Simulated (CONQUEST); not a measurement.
## BaMoO3 under changes of volume

One of the cells (13.270 Å³/atom); the others are scaled copies at fixed shape and fractional positions:

```xyz
5
Lattice="4.0484 0.0000 0.0000 0.0000 4.0484 0.0000 0.0000 0.0000 4.0484" Properties=species:S:1:pos:R:3 pbc="T T T"
Ba    2.0242    2.0242    2.0242
Mo    0.0000    0.0000    0.0000
O     0.0000    0.0000    2.0242
O     2.0242    0.0000    0.0000
O     0.0000    2.0242    0.0000
```

The cell comes from a database or a generator and needn't be the stable form of this composition.

```yaml
Program: CONQUEST 1.3
Functional: PBEsol
Potentials_or_basis: PseudoDojo NC PBEsol, DZP, grid of 48 × 48 × 48 points
k_mesh: 7 × 7 × 7
Occupations: fermi-dirac, width 0.05 eV
Spin: no spin polarisation
```

| volume (Å³/atom) | energy over the lowest point (meV/atom) | pressure (GPa) |
| --- | --- | --- |
| 12.474 | 23.51 | 11.1 |
| 12.739 | 8.45 | 7.1 |
| 13.005 | 0.21 | 2.5 |
| 13.270 | 0.00 | -2.6 |
| 13.536 | 7.42 | -5.7 |
| 13.801 | ? | ? |
| 14.066 | 34.36 | -11.4 |

What does the run at 13.801 Å³/atom give?

Energy over the lowest point 18.77 meV/atom; pressure -7.6 GPa.

Worked out: A Birch-Murnaghan fit of order 3 (a polynomial in V^(-2/3)) to the other rows has its minimum at 13.13 Å³/atom with B0 = V·E''(V) = 202 GPa and B' = 7.0. It gives 18.43 meV/atom at 13.801 Å³/atom, against the run's 18.77, and -dE/dV = -8.4 GPa, against -7.6.

Energies are extrapolated to zero smearing.

Caveats: the basis of atomic orbitals isn't converged, which shifts pressures, moduli and gaps.

Cost: 7 timed runs behind this (PBEsol equation of state) needed 5.8 to 7.9 min of wall time each (median 6.9 min), on one thread of AMD EPYC 7R43 (Zen 3). Launch command: `OMP_NUM_THREADS=1 Conquest`. The hosts were shared with other jobs.
